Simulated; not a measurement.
# Relaxing YNi2Ge2

Method: DFT PBE, scalar-relativistic, plane waves, PAW. Cutoff 420 eV, Γ-centred k mesh, Gaussian smearing, no spin polarisation in the final step.

This is the end of a relaxation of cell and atoms.

```xyz
5
Lattice="-2.0357 2.0357 4.9130 2.0357 -2.0357 4.9130 2.0357 2.0357 -4.9130" Properties=species:S:1:pos:R:3 pbc="T T T"
Y     0.0000    0.0000    0.0000
Ni    2.0357    0.0000    2.4565
Ni    0.0000    2.0357    2.4565
Ge    0.0000    0.0000    6.1792
Ge    0.0000    0.0000    3.6468
```

The zero of energy is the elements' standard structures at the same level; no fitted shifts are applied.

(1) What space group does it have?

(2) How far does it lie from the elements in energy?

(3) Is it a metal?

Results:

(1) I4/mmm (No. 139). Conventional cell: a = 4.071 Å, c = 9.826 Å. Y is coordinated by 8 Ge at 3.15 Å and 8 Ni at 3.19 Å (next Ge at 3.65 Å); Ni is coordinated by 4 Ge at 2.36 Å; Ge is coordinated by 4 Ni at 2.36 Å and 1 Ge at 2.53 Å.

(2) -0.70 eV/atom.

(3) Yes, bands cross the Fermi level on the 14×14×14 mesh.

The final run used a 14×14×14 mesh on its 5-atom cell and 0.10 eV smearing. The k mesh leaves about 4 meV/atom of noise in metals.

Cost: 2 runs of about 2.2 core-minutes in all, on Intel Xeon 6975P-C (Granite Rapids) (shared hosts).